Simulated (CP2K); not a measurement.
The system is Rh.

```xyz
1
Lattice="2.6840 0.0000 0.0000 1.3420 2.3244 0.0000 1.3420 0.7748 2.1914" Properties=species:S:1:pos:R:3 pbc="T T T"
Rh    0.0000    0.0000    0.0000
```

Base run:

- Program: CP2K 2026.2
- Functional: vdW-DF2
- Potentials or basis: POTENTIAL_UZH Rh GTH-PBE-q17; TZVP-MOLOPT-PBE-GTH basis
- Density cutoff: 9184 eV
- k mesh: 12 × 12 × 12
- Occupations: fermi-dirac, width 0.05 eV
- Spin: no spin polarisation

Its results: band gap on the k mesh none (metal or under the smearing width); pressure 33.1 GPa.

**Question.** After a change of settings the same cell gave: band gap on the k mesh none (metal or under the smearing width); pressure 2.4 GPa. Which change was it?
A. functional from vdW-DF2 to r2SCAN
B. functional from vdW-DF2 to LDA
C. functional from vdW-DF2 to PBE; density cutoff from 9184 eV to 6803 eV; cutoff of the grids from 675 Ry to 500 Ry
D. functional from vdW-DF2 to PBEsol

**Answer.** A.

Caveats: the potentials were made for another functional, which shifts forces and pressure; the basis of atomic orbitals isn't converged, which shifts pressures, moduli and gaps; the pressure on the cell as given is tens of GPa (some runs).

Time and hardware: 8 timed runs behind this needed 2 to 4.4 min of wall time each (median 2 min), on one thread of Arm Neoverse V2. For example: PBE band structure (2 runs), 2 min each; PBEsol band structure, 2 min; vdW-DF2 band structure, 2.2 min; r2SCAN band structure, 4.4 min. This isn't a like-for-like benchmark. The hosts were shared with other jobs, which can slow a run.
